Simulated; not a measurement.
## Two inputs for SiH₃F

Cell: a computed structure from the Materials Project (it need not be an observed phase), taken as it stands.

Space group P2_1/c (No. 14); a = 4.8659, b = 7.9941, c = 8.6502 Å, β = 115.07°.

| site | Wyckoff | site symmetry | x | y | z |
| --- | --- | --- | --- | --- | --- |
| Si | 4e | 1 | 0.8953 | 0.7698 | 0.0909 |
| H5 | 4e | 1 | 0.2151 | 0.7816 | 0.2198 |
| H9 | 4e | 1 | 0.6875 | 0.8813 | 0.1284 |
| H13 | 4e | 1 | 0.7864 | 0.9061 | 0.5613 |
| F | 4e | 1 | 0.8906 | 0.8344 | 0.9093 |

One atom of each set is listed.

Reference run. Method: Kohn–Sham DFT, PBE, plane waves and PAW, scalar-relativistic, 420 eV cutoff, Γ-centred 7×4×4 k-points, Fermi–Dirac smearing 0.05 eV.

(1) The input is changed as follows: `hamiltonian.xc`: pbe → lda; `kpoints.mp_grid.grid`: [7, 4, 4] → [10, 6, 6]; `scf.convergence.dr2_threshold`: not typed → 1e-05. What happens to V_zz (10²¹ V/m²) and η?

Answers

(1) 

| site | V_zz reference | η reference | V_zz changed | η changed |
| --- | --- | --- | --- | --- |
| Si | 8.23 | 0.05 | 8.59 | 0.05 |
| H5 | 1.38 | 0.04 | 1.37 | 0.04 |
| H9 | 1.38 | 0.03 | 1.37 | 0.03 |
| H13 | 1.36 | 0.04 | 1.35 | 0.04 |
| F | 12.19 | 0.03 | 11.98 | 0.04 |

The largest change of V_zz is on Si, from 8.23 to 8.59. In per cent, |V_zz| changes by +4 on Si, -1 to 0 on H, -2 on F (all sites that start above 0.5). At these positions the changed run has forces up to 0.7 eV/Å, so its atoms aren't at their own equilibrium. SCF iterations: 7 and 6. New warnings: force scf threshold loose, stress scf threshold loose. In the changed run the SCF threshold is loose, so its values aren't converged ones.

Run times: of two timed runs behind this (inputs of 20 atoms), the shorter needed 47 s of wall time and the longer 1.9 min, on one thread of Intel Xeon Platinum 8488C (Sapphire Rapids). Launch command: `dft run input.yaml --threads 1 --pin off --max-ram 2560MiB --backend cpu --events-out ev --progress --plain --runs-dir out`. The hosts were shared with other jobs. The program was a development build.
